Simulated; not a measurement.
# AlAs (F-43m): a series of runs

The runs below take AlAs through single point, with PBE.

Everything below comes from runs of the program. Logs are shortened: lines on timing, memory, paths and dates and some standing lists are left out, and cuts for length are marked.

## 1. Starting point

The structure is cubic, space group F-43m (No. 216). Conventional cell: a = 5.661 Å, b = 5.661 Å, c = 5.661 Å, α = 90.00°, β = 90.00°, γ = 90.00°. As (site symmetry -43m) has 4 Al at 2.45 Å as nearest neighbours. Al (site symmetry -43m) is surrounded by 4 As at 2.45 Å.

## 2. Single point, PBE

File input.yaml:

```yaml
crystal:
  lattice:
    - [0.0, 2.8304, 2.8304]
    - [2.8304, 0.0, 2.8304]
    - [2.8304, 2.8304, 0.0]
  atoms:
    - { symbol: As, position: [0.75, 0.75, 0.75] }
    - { symbol: Al, position: [0.0, 0.0, 0.0] }
hamiltonian:
  xc: pbe
  pseudopotentials: { kind: paw }
kpoints:
  mp_grid: { grid: [8, 8, 8] }
scf:
  occupations: { method: gaussian, width: 0.017 }
output:
  forces: true
  stress: true
  eigenvalues: true
  write_density: true
  write_potential: true
  elf: true
  volumetric_format: npy
```

Potentials or basis: built-in PAW.

The run is started by

```bash
$ dft run input.yaml --threads 2 --pin off --max-ram 5632MiB --backend cpu --events-out ev --progress --plain --runs-dir out
```

The program printed:

```text
Warning: RAYON_NUM_THREADS=2 ignored (pool sized by the plan → 2); use --threads N
Engine: dft, x86_64-unknown-linux-gnu
Pseudopotentials: kind: paw
Pseudopotential: As, paw, valence charge 15, recommended cutoff 420 eV (normal), As.paw
Pseudopotential: Al, paw, valence charge 3, recommended cutoff 420 eV (normal), Al.paw
Functional definition: PBE
  parameter kappa = 0.804
  parameter beta = 0.06672455060314922
  exchange = pbe_x(kappa = kappa, mu = beta*pi^2/3)
  correlation = pbe_c(beta = beta)
Crystal: 2 atoms, lattice volume = 45.350 Å³
Basis set: ecut = 420 eV, 893 PW (Γ), exchange–correlation on 54×54×54 points (8 copies of the dense FFT grid, shifted against one another)
Bands: 13, of which v1, the nominal top of the filled ones, is band 9 counted from 1 (8 counted from 0)
Symmetry: 24 space group operations
Space group: F-43m (ITA 216), of the structure as read, at distance tolerance 3.6e-5 Å
k-points: 29 of 512 (time reversal used)
Non-local potential: As, projectors of the file, l = 0: 2, l = 1: 2, l = 2: 3, l = 3: 1
Non-local potential: Al, projectors of the file, l = 0: 2, l = 1: 2, l = 2: 1
PAW form: soft (Blöchl's): semilocal exchange-correlation on the pseudo side does not see the compensation charge
PAW one-centre angular grid: As, 590 points (default); XC on 64 Gauss nodes
PAW one-centre angular grid: Al, 110 points (default); XC on 64 Gauss nodes
Initial density: superposition of atomic densities (neutral atoms: chi_scale 0, normalization atom), corrected by the library's trained network
Initial wavefunctions: pseudopotential atomic-orbital guess
Functional: x = pbe(κ = 0.804, μ = 0.2195149727645171), c = pbe(β = 0.06672455060314922)
SCF iter   1: F=—  HF=-5394.602332 eV  |F-HF|=—  |Δ(HF+E_count)|=         —  Δρ=1.65e-3  dr2=2.27e-3  ethr=1.77e-3  ⟨swp⟩=6.0  Hψ=2361  notcnv=0
preconditioner: auto → none  [insulator: Δε(μ)=1.420 eV  Ē_g=9.908 eV  σ=0.017 eV  W_gap=1.00  n_scr=14 (ndim 8)  ℏωp=15.6 eV  f_vac=0.006  D(μ)=0.00/eV (n_scr^D=0)  ε∞_Penn≈3.5]
SCF iter   2: F=—  HF=-5394.601575 eV  |F-HF|=—  |Δ(HF+E_count)|=   7.57e-4  Δρ=4.89e-4  dr2=1.04e-4  ethr=1.26e-5  ⟨swp⟩=2.1  Hψ=814  notcnv=0
SCF iter   3: F=—  HF=-5394.601616 eV  |F-HF|=—  |Δ(HF+E_count)|=   4.12e-5  Δρ=1.97e-4  dr2=1.22e-5  ethr=5.75e-7  ⟨swp⟩=1.8  Hψ=459  notcnv=0
SCF iter   4: F=—  HF=-5394.601586 eV  |F-HF|=—  |Δ(HF+E_count)|=   3.08e-5  Δρ=2.07e-5  dr2=9.58e-8  ethr=6.79e-8  ⟨swp⟩=2.0  Hψ=492  notcnv=0
iter 5 did not close the SCF: its close was put off for the readings that it lacked (scf_convergence_deferred on its scf_iter line)
SCF iter   5: F=-5394.601586 eV  HF=-5394.601586 eV  |F-HF|=2.12e-8  |Δ(HF+E_count)|=   1.60e-7  Δρ=3.11e-6  dr2=5.09e-9  ethr=5.32e-10  ⟨swp⟩=2.0  Hψ=638  notcnv=0
SCF iter   6: F=-5394.601586 eV  HF=-5394.601586 eV  |F-HF|=6.66e-10  |Δ(HF+E_count)|=   9.49e-9  Δρ=1.12e-6  dr2=3.00e-10  ethr=2.83e-11  ⟨swp⟩=4.9  Hψ=1909  notcnv=0
SCF 1 converged in 6 iterations: F = -5394.601586 eV  dr2 = 3.00e-10
SCF converged after 6 iterations
Free energy (F): -5394.601586 eV
Harris-Foulkes:  -5394.601586 eV  (|F-HF|=6.66e-10)
Internal energy: -5394.601586 eV  (E = F + TS)
E sigma→0 (E₀):  -5394.601586 eV
Fermi energy:    7.089464 eV
--- Per-component energies (eV) ---
  E_band       = -266.311903
  E_kinetic    = 126.813921
  E_local      = -2113.596818  (includes V_loc(G=0)·N_el)
  E_nonlocal   = -659.939348
  E_hartree    = 1130.642584
  E_xc         = -119.114236
  E_vxc        = -108.460290  (∫ρ·V_xc dr)
  E_paw        = -2303.071635  (= ΣΔE_a)
  E_vpaw       = 227.585448  (= ΣTr[D̂ρ^β])
  E_aug_tail   = 0.000006  (compensation charges beyond the density's cutoff)
  E_ewald      = -1456.336059
  E_smearing   = -0.000000  (= −TS)
  E_closure    = 0.000000  (closes the sum)
  Σ components = -5394.601586   (vs F -5394.601586, Δ=0.00e0)
--- Forces (eV/Å), atoms counted from 1 ---
  atom   1  As     0.00000000     0.00000000     0.00000000
  atom   2  Al    -0.00000000     0.00000000    -0.00000000
  max |Σ_I F_I| component: 1.91e-16 eV/Å
--- Stress (GPa, compression-positive) ---
        2.586562      -0.000000      -0.000000
        0.000000       2.586562       0.000000
       -0.000000       0.000000       2.586562
  P = ⅓ Tr σ = 2.5866 GPa (25.866 kbar)
--- Band table (eV; the first three rows and the last of 29) ---
  k-point 0: bands = ["-28.0009", "-28.0009", "-28.0009", "-27.9902", "-27.9902", "-5.4965", "6.3671", "6.3671", "6.3671", "8.4211", "10.6706", "10.6706", "10.6706"]
  k-point 1: bands = ["-28.0008", "-28.0007", "-28.0007", "-27.9902", "-27.9902", "-5.3438", "4.9437", "6.2069", "6.2069", "9.1675", "10.9518", "10.9518", "11.0734"]
  k-point 2: bands = ["-28.0007", "-28.0004", "-28.0004", "-27.9902", "-27.9902", "-4.9203", "2.9885", "5.8906", "5.8906", "8.9908", "11.2919", "11.2919", "12.8236"]
  k-point 28: bands = ["-28.0005", "-28.0001", "-27.9990", "-27.9904", "-27.9897", "-3.5011", "1.2909", "3.1984", "3.5536", "10.6960", "12.0178", "12.0829", "12.4338"]
```

It took 4 s on 2 threads of Intel Xeon at 2.50GHz (Skylake/Cascade Lake), shared host; peak memory 0.33 GiB.

Results:

- Free energy: -5394.6016 eV
- Pressure: 2.6 GPa
- Band gap on the k mesh: 1.44 eV, indirect (least direct gap 2.05 eV)

## 3. Single point, PBE

Edit input.yaml of step 2 so:

```diff
@@ -14,3 +14,3 @@
 scf:
-  occupations: { method: gaussian, width: 0.017 }
+  occupations: { method: gaussian, width: 0.018 }
 output:
@@ -19,5 +19 @@
   eigenvalues: true
-  write_density: true
-  write_potential: true
-  elf: true
-  volumetric_format: npy
```

Potentials or basis: built-in PAW.

The run is started by

```bash
$ dft run input.yaml --threads 2 --pin off --max-ram 5632MiB --backend cpu --events-out ev --progress --plain --runs-dir out
```

The program printed:

```text
Warning: RAYON_NUM_THREADS=2 ignored (pool sized by the plan → 2); use --threads N
[... 9 set-up lines as earlier in the session ...]
Crystal: 2 atoms, lattice volume = 45.350 Å³
Basis set: ecut = 420 eV, 893 PW (Γ), exchange–correlation on 54×54×54 points (8 copies of the dense FFT grid, shifted against one another)
Bands: 13, of which v1, the nominal top of the filled ones, is band 9 counted from 1 (8 counted from 0)
[... 2 set-up lines as earlier in the session ...]
k-points: 29 of 512 (time reversal used)
[... 8 set-up lines as earlier in the session ...]
SCF iter   1: F=—  HF=-5394.602332 eV  |F-HF|=—  |Δ(HF+E_count)|=         —  Δρ=1.65e-3  dr2=2.27e-3  ethr=1.77e-3  ⟨swp⟩=6.0  Hψ=2361  notcnv=0
preconditioner: auto → none  [insulator: Δε(μ)=1.420 eV  Ē_g=9.908 eV  σ=0.018 eV  W_gap=1.00  n_scr=14 (ndim 8)  ℏωp=15.6 eV  f_vac=0.006  D(μ)=0.00/eV (n_scr^D=0)  ε∞_Penn≈3.5]
SCF iter   2: F=—  HF=-5394.601575 eV  |F-HF|=—  |Δ(HF+E_count)|=   7.57e-4  Δρ=4.89e-4  dr2=1.04e-4  ethr=1.26e-5  ⟨swp⟩=2.1  Hψ=814  notcnv=0
SCF iter   3: F=—  HF=-5394.601616 eV  |F-HF|=—  |Δ(HF+E_count)|=   4.12e-5  Δρ=1.97e-4  dr2=1.22e-5  ethr=5.75e-7  ⟨swp⟩=1.8  Hψ=459  notcnv=0
SCF iter   4: F=—  HF=-5394.601586 eV  |F-HF|=—  |Δ(HF+E_count)|=   3.08e-5  Δρ=2.07e-5  dr2=9.58e-8  ethr=6.79e-8  ⟨swp⟩=2.0  Hψ=492  notcnv=0
iter 5 did not close the SCF: its close was put off for the readings that it lacked (scf_convergence_deferred on its scf_iter line)
SCF iter   5: F=-5394.601586 eV  HF=-5394.601586 eV  |F-HF|=2.12e-8  |Δ(HF+E_count)|=   1.60e-7  Δρ=3.11e-6  dr2=5.09e-9  ethr=5.32e-10  ⟨swp⟩=2.0  Hψ=638  notcnv=0
SCF iter   6: F=-5394.601586 eV  HF=-5394.601586 eV  |F-HF|=6.66e-10  |Δ(HF+E_count)|=   9.49e-9  Δρ=1.12e-6  dr2=2.99e-10  ethr=2.83e-11  ⟨swp⟩=1.3  Hψ=1156  notcnv=0
SCF 1 converged in 6 iterations: F = -5394.601586 eV  dr2 = 2.99e-10
SCF converged after 6 iterations
Free energy (F): -5394.601586 eV
Harris-Foulkes:  -5394.601586 eV  (|F-HF|=6.66e-10)
Internal energy: -5394.601586 eV  (E = F + TS)
E sigma→0 (E₀):  -5394.601586 eV
Fermi energy:    7.089464 eV
--- Per-component energies (eV) ---
  E_band       = -266.311903
  E_kinetic    = 126.813922
  E_local      = -2113.596822  (includes V_loc(G=0)·N_el)
  E_nonlocal   = -659.939349
  E_hartree    = 1130.642588
  E_xc         = -119.114236
  E_vxc        = -108.460290  (∫ρ·V_xc dr)
  E_paw        = -2303.071634  (= ΣΔE_a)
  E_vpaw       = 227.585449  (= ΣTr[D̂ρ^β])
  E_aug_tail   = 0.000006  (compensation charges beyond the density's cutoff)
  E_ewald      = -1456.336059
  E_smearing   = -0.000000  (= −TS)
  E_closure    = -0.000000  (closes the sum)
  Σ components = -5394.601586   (vs F -5394.601586, Δ=0.00e0)
--- Forces (eV/Å), atoms counted from 1 ---
  atom   1  As     0.00000000    -0.00000000     0.00000000
  atom   2  Al    -0.00000000     0.00000000    -0.00000000
  max |Σ_I F_I| component: 1.56e-16 eV/Å
--- Stress (GPa, compression-positive) ---
        2.586562      -0.000000      -0.000000
       -0.000000       2.586562       0.000000
        0.000000       0.000000       2.586562
  P = ⅓ Tr σ = 2.5866 GPa (25.866 kbar)
--- Band table (eV; the first three rows and the last of 29) ---
  k-point 0: bands = ["-28.0009", "-28.0009", "-28.0009", "-27.9902", "-27.9902", "-5.4965", "6.3671", "6.3671", "6.3671", "8.4211", "10.6706", "10.6706", "10.6706"]
  k-point 1: bands = ["-28.0008", "-28.0007", "-28.0007", "-27.9902", "-27.9902", "-5.3438", "4.9437", "6.2069", "6.2069", "9.1675", "10.9518", "10.9518", "11.0734"]
  k-point 2: bands = ["-28.0007", "-28.0004", "-28.0004", "-27.9902", "-27.9902", "-4.9203", "2.9885", "5.8906", "5.8906", "8.9908", "11.2919", "11.2919", "12.8236"]
  k-point 28: bands = ["-28.0005", "-28.0001", "-27.9990", "-27.9904", "-27.9897", "-3.5011", "1.2909", "3.1984", "3.5536", "10.6960", "12.0178", "12.0829", "12.4338"]
```

Wall time 4.2 s (2 threads of Intel Xeon at 2.50GHz (Skylake/Cascade Lake), shared host); peak memory 0.33 GiB.

Results:

```yaml
Free_energy: -5394.6016 eV
Pressure: 2.6 GPa
Band_gap_on_the_k_mesh: 1.44 eV, indirect (least direct gap 2.05 eV)
```

## 4. Single point, PBE

Edit input.yaml of step 3 so:

```diff
@@ -14,3 +14,3 @@
 scf:
-  occupations: { method: gaussian, width: 0.018 }
+  occupations: { method: gaussian, width: 0.019 }
 output:
@@ -19 +19,5 @@
   eigenvalues: true
+  write_density: true
+  write_potential: true
+  elf: true
+  volumetric_format: npy
```

Potentials or basis: built-in PAW.

The run is started by

```bash
$ dft run input.yaml --threads 2 --pin off --max-ram 5632MiB --backend cpu --events-out ev --progress --plain --runs-dir out
```

The program printed:

```text
Warning: RAYON_NUM_THREADS=2 ignored (pool sized by the plan → 2); use --threads N
[... 9 set-up lines as earlier in the session ...]
Crystal: 2 atoms, lattice volume = 45.350 Å³
Basis set: ecut = 420 eV, 893 PW (Γ), exchange–correlation on 54×54×54 points (8 copies of the dense FFT grid, shifted against one another)
Bands: 13, of which v1, the nominal top of the filled ones, is band 9 counted from 1 (8 counted from 0)
[... 2 set-up lines as earlier in the session ...]
k-points: 29 of 512 (time reversal used)
[... 8 set-up lines as earlier in the session ...]
SCF iter   1: F=—  HF=-5394.602332 eV  |F-HF|=—  |Δ(HF+E_count)|=         —  Δρ=1.65e-3  dr2=2.27e-3  ethr=1.77e-3  ⟨swp⟩=6.0  Hψ=2359  notcnv=0
preconditioner: auto → none  [insulator: Δε(μ)=1.420 eV  Ē_g=9.908 eV  σ=0.019 eV  W_gap=1.00  n_scr=14 (ndim 8)  ℏωp=15.6 eV  f_vac=0.006  D(μ)=0.00/eV (n_scr^D=0)  ε∞_Penn≈3.5]
SCF iter   2: F=—  HF=-5394.601575 eV  |F-HF|=—  |Δ(HF+E_count)|=   7.57e-4  Δρ=4.89e-4  dr2=1.04e-4  ethr=1.26e-5  ⟨swp⟩=2.1  Hψ=814  notcnv=0
SCF iter   3: F=—  HF=-5394.601617 eV  |F-HF|=—  |Δ(HF+E_count)|=   4.14e-5  Δρ=1.97e-4  dr2=1.22e-5  ethr=5.75e-7  ⟨swp⟩=1.8  Hψ=459  notcnv=0
SCF iter   4: F=—  HF=-5394.601586 eV  |F-HF|=—  |Δ(HF+E_count)|=   3.10e-5  Δρ=2.07e-5  dr2=9.58e-8  ethr=6.79e-8  ⟨swp⟩=2.0  Hψ=492  notcnv=0
iter 5 did not close the SCF: its close was put off for the readings that it lacked (scf_convergence_deferred on its scf_iter line)
SCF iter   5: F=-5394.601586 eV  HF=-5394.601586 eV  |F-HF|=2.12e-8  |Δ(HF+E_count)|=   1.60e-7  Δρ=3.11e-6  dr2=5.10e-9  ethr=5.32e-10  ⟨swp⟩=2.0  Hψ=638  notcnv=0
SCF iter   6: F=-5394.601586 eV  HF=-5394.601586 eV  |F-HF|=6.68e-10  |Δ(HF+E_count)|=   9.52e-9  Δρ=1.12e-6  dr2=3.01e-10  ethr=2.83e-11  ⟨swp⟩=4.9  Hψ=1909  notcnv=0
SCF 1 converged in 6 iterations: F = -5394.601586 eV  dr2 = 3.01e-10
SCF converged after 6 iterations
Free energy (F): -5394.601586 eV
Harris-Foulkes:  -5394.601586 eV  (|F-HF|=6.68e-10)
Internal energy: -5394.601586 eV  (E = F + TS)
E sigma→0 (E₀):  -5394.601586 eV
Fermi energy:    7.089464 eV
--- Per-component energies (eV) ---
  E_band       = -266.311904
  E_kinetic    = 126.813921
  E_local      = -2113.596818  (includes V_loc(G=0)·N_el)
  E_nonlocal   = -659.939349
  E_hartree    = 1130.642584
  E_xc         = -119.114236
  E_vxc        = -108.460290  (∫ρ·V_xc dr)
  E_paw        = -2303.071635  (= ΣΔE_a)
  E_vpaw       = 227.585448  (= ΣTr[D̂ρ^β])
  E_aug_tail   = 0.000006  (compensation charges beyond the density's cutoff)
  E_ewald      = -1456.336059
  E_smearing   = -0.000000  (= −TS)
  E_closure    = 0.000000  (closes the sum)
  Σ components = -5394.601586   (vs F -5394.601586, Δ=0.00e0)
--- Forces (eV/Å), atoms counted from 1 ---
  atom   1  As     0.00000000    -0.00000000    -0.00000000
  atom   2  Al    -0.00000000     0.00000000     0.00000000
  max |Σ_I F_I| component: 2.29e-16 eV/Å
--- Stress (GPa, compression-positive) ---
        2.586562      -0.000000      -0.000000
        0.000000       2.586562       0.000000
       -0.000000       0.000000       2.586562
  P = ⅓ Tr σ = 2.5866 GPa (25.866 kbar)
--- Band table (eV; the first three rows and the last of 29) ---
  k-point 0: bands = ["-28.0009", "-28.0009", "-28.0009", "-27.9902", "-27.9902", "-5.4965", "6.3671", "6.3671", "6.3671", "8.4211", "10.6706", "10.6706", "10.6706"]
  k-point 1: bands = ["-28.0008", "-28.0007", "-28.0007", "-27.9902", "-27.9902", "-5.3438", "4.9437", "6.2069", "6.2069", "9.1675", "10.9518", "10.9518", "11.0734"]
  k-point 2: bands = ["-28.0007", "-28.0004", "-28.0004", "-27.9902", "-27.9902", "-4.9203", "2.9885", "5.8906", "5.8906", "8.9908", "11.2919", "11.2919", "12.8236"]
  k-point 28: bands = ["-28.0005", "-28.0001", "-27.9990", "-27.9904", "-27.9897", "-3.5011", "1.2909", "3.1984", "3.5536", "10.6960", "12.0178", "12.0829", "12.4338"]
```

v_z.tsv:

```text
# z_ang	v_es[eV]	v_tot[eV]
# format = dft-planar-average/11
# xc	pbe
# density_cutoff_ev	1680
# datasets	As=:simpson_from_first_knot:soft	Al=:simpson_from_first_knot:soft
# lattice	0.000000000	2.830400000	2.830400000
# lattice	2.830400000	0.000000000	2.830400000
# lattice	2.830400000	2.830400000	0.000000000
# sites	2
# site	33	4.245600000	4.245600000	4.245600000
# site	13	0.000000000	0.000000000	0.000000000
0.000000	2.190478e0	-8.151258e0
0.148251	3.040895e0	-6.814697e0
0.296503	3.731464e0	-5.545585e0
0.444754	4.276431e0	-4.370401e0
0.593006	4.873745e0	-3.124859e0
0.741257	5.646012e0	-1.827779e0
[... 19 lines left out ...]
3.706287	9.985177e-1	-9.980979e0
3.854539	1.421971e0	-9.289519e0
```

Run time: 4.4 s. Hardware: 2 threads of Intel Xeon at 2.50GHz (Skylake/Cascade Lake), shared host; peak memory 0.33 GiB.

Results:

- Free energy: -5394.6016 eV
- Pressure: 2.6 GPa
- Band gap on the k mesh: 1.44 eV, indirect (least direct gap 2.05 eV)

Levels at points of the mesh, in eV from the valence-band top:
```
             k point  band 6  band 7  band 8  band 9  band 10  band 11  band 12  band 13
  (0.00, 0.00, 0.00)  -11.86    0.00    0.00    0.00     2.05     4.30     4.30     4.30
 (0.00, 0.00, -0.50)  -10.45   -5.56   -0.82   -0.82     2.15     4.69     4.69     7.76
(0.00, -0.50, -0.50)   -9.90   -5.42   -2.17   -2.17     1.44     2.30    10.33    10.33
```

A k mesh can miss the band edges.

## 5. Single point, PBE

Edit input.yaml of step 4 so:

```diff
@@ -14,3 +14,3 @@
 scf:
-  occupations: { method: gaussian, width: 0.019 }
+  occupations: { method: gaussian, width: 0.02 }
 output:
@@ -19,5 +19 @@
   eigenvalues: true
-  write_density: true
-  write_potential: true
-  elf: true
-  volumetric_format: npy
```

Potentials or basis: built-in PAW.

The run is started by

```bash
$ dft run input.yaml --threads 2 --pin off --max-ram 5632MiB --backend cpu --events-out ev --progress --plain --runs-dir out
```

The program printed:

```text
Warning: RAYON_NUM_THREADS=2 ignored (pool sized by the plan → 2); use --threads N
[... 9 set-up lines as earlier in the session ...]
Crystal: 2 atoms, lattice volume = 45.350 Å³
Basis set: ecut = 420 eV, 893 PW (Γ), exchange–correlation on 54×54×54 points (8 copies of the dense FFT grid, shifted against one another)
Bands: 13, of which v1, the nominal top of the filled ones, is band 9 counted from 1 (8 counted from 0)
[... 2 set-up lines as earlier in the session ...]
k-points: 29 of 512 (time reversal used)
[... 1 set-up line as earlier in the session ...]
[... 26 lines left out ...]
  E_local      = -2113.596824  (includes V_loc(G=0)·N_el)
  E_nonlocal   = -659.939350
  E_hartree    = 1130.642589
  E_xc         = -119.114237
  E_vxc        = -108.460290  (∫ρ·V_xc dr)
  E_paw        = -2303.071633  (= ΣΔE_a)
  E_vpaw       = 227.585448  (= ΣTr[D̂ρ^β])
  E_aug_tail   = 0.000006  (compensation charges beyond the density's cutoff)
  E_ewald      = -1456.336059
  E_smearing   = -0.000000  (= −TS)
  E_closure    = -0.000000  (closes the sum)
  Σ components = -5394.601586   (vs F -5394.601586, Δ=0.00e0)
--- Forces (eV/Å), atoms counted from 1 ---
  atom   1  As     0.00000000     0.00000000    -0.00000000
  atom   2  Al    -0.00000000     0.00000000     0.00000000
  max |Σ_I F_I| component: 1.75e-16 eV/Å
--- Stress (GPa, compression-positive) ---
        2.586562      -0.000000      -0.000000
       -0.000000       2.586562       0.000000
       -0.000000       0.000000       2.586562
  P = ⅓ Tr σ = 2.5866 GPa (25.866 kbar)
--- Band table (eV; the first three rows and the last of 29) ---
  k-point 0: bands = ["-28.0009", "-28.0009", "-28.0009", "-27.9902", "-27.9902", "-5.4965", "6.3671", "6.3671", "6.3671", "8.4211", "10.6706", "10.6706", "10.6706"]
  k-point 1: bands = ["-28.0008", "-28.0007", "-28.0007", "-27.9902", "-27.9902", "-5.3438", "4.9437", "6.2069", "6.2069", "9.1675", "10.9518", "10.9518", "11.0734"]
  k-point 2: bands = ["-28.0007", "-28.0004", "-28.0004", "-27.9902", "-27.9902", "-4.9203", "2.9885", "5.8906", "5.8906", "8.9908", "11.2919", "11.2919", "12.8236"]
  k-point 28: bands = ["-28.0005", "-28.0001", "-27.9990", "-27.9904", "-27.9897", "-3.5011", "1.2909", "3.1984", "3.5536", "10.6960", "12.0178", "12.0829", "12.4338"]
```

It took 3.2 s on 2 threads of Intel Xeon at 2.50GHz (Skylake/Cascade Lake), shared host; peak memory 0.33 GiB.

What came out:

| Quantity | Value |
| --- | --- |
| Free energy | -5394.6016 eV |
| Pressure | 2.6 GPa |
| Band gap on the k mesh | 1.44 eV, indirect (least direct gap 2.05 eV) |

Levels at points of the mesh, in eV from the valence-band top:
| k point | band 7 | band 8 | band 9 | band 10 | band 11 | band 12 |
| --- | --- | --- | --- | --- | --- | --- |
| (0.00, 0.00, 0.00) | 0.00 | 0.00 | 0.00 | 2.05 | 4.30 | 4.30 |
| (0.00, 0.00, -0.50) | -5.56 | -0.82 | -0.82 | 2.15 | 4.69 | 4.69 |
| (0.00, -0.50, -0.50) | -5.42 | -2.17 | -2.17 | 1.44 | 2.30 | 10.33 |

## 6. Summary

```csv
smearing,gap on the mesh (eV),pressure (GPa)
gaussian 0.017 eV,1.44,2.6
gaussian 0.018 eV,1.44,2.6
gaussian 0.019 eV,1.44,2.6
gaussian 0.02 eV,1.44,2.6
```

Alike in all rows: task single point; level PBE; potentials or basis built-in PAW; no spin polarisation; cell as given; k mesh 8 × 8 × 8; cutoff (eV) 420.

On the cell as given the gap runs from 1.44 eV (PBE) to 1.44 eV (PBE).

Absolute energies hang on the potentials; compare differences alone.
